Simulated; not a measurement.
# How stiff is this cell of Ge2Pt?

Cell: an entry of the Crystallography Open Database (COD), its atoms then relaxed with PBE in this cell.

```yaml
crystal:
  lattice:
    - [5.77900, 0.00000, 0.00000]
    - [0.00000, 6.19700, 0.00000]
    - [0.00000, 0.00000, 2.91400]
  atoms:
    - { symbol: Ge, position: [0.16570, 0.62806, 0.00000] }
    - { symbol: Ge, position: [0.83430, 0.37194, 0.00000] }
    - { symbol: Ge, position: [0.33430, 0.12806, 0.50000] }
    - { symbol: Ge, position: [0.66570, 0.87194, 0.50000] }
    - { symbol: Pt, position: [0.00000, 0.00000, 0.00000] }
    - { symbol: Pt, position: [0.50000, 0.50000, 0.50000] }
```

Atoms are numbered from 1 in the order listed; like atoms form one site, named after its first atom.

The numbers come from a DFT calculation (PBE, plane waves and PAW, scalar-relativistic, 420 eV cutoff, Γ-centred 8×8×16 k-points, Fermi–Dirac smearing 0.05 eV).

The cell is stretched along z (the third Cartesian axis of the run's cell), x and y held, and the ions relax again each time. Tension counts as positive.

```
strain along z (%)  stress along z (GPa)  stress along x (GPa)
                -3                 -11.5                  -9.3
                -2                     ?                     ?
                -1                  -7.2                  -7.0
                 0                  -5.4                  -5.9
                +1                  -3.9                  -4.8
                +2                  -2.6                  -3.8
                +3                  -1.5                  -2.9
```

Task: Estimate the row at -2 % from the others.

Result: stress along z (GPa): -9.2; stress along x (GPa): -8.1. Worked: parabolas through the other 6 rows give -9.2 and -8.1 GPa at -2 %. Their slopes at zero strain are 166 GPa (the stiffness along z) and 107 GPa (the coupling of z to x). They hold at this cell, where the calculated pressure is 6.0 GPa, and with no gap in the run.

All values belong to this cell and structure model.

Timing: 7 timed runs behind this (inputs of 6 atoms) took 45 to 58 s of wall time each (median 53 s), on one thread of AMD EPYC 9R45 (Zen 5). Launch command: `dft run input.yaml --threads 1 --pin off --max-ram 3072MiB --backend cpu --events-out ev --progress --plain --runs-dir out`. The hosts were shared with other jobs. The program was a development build.
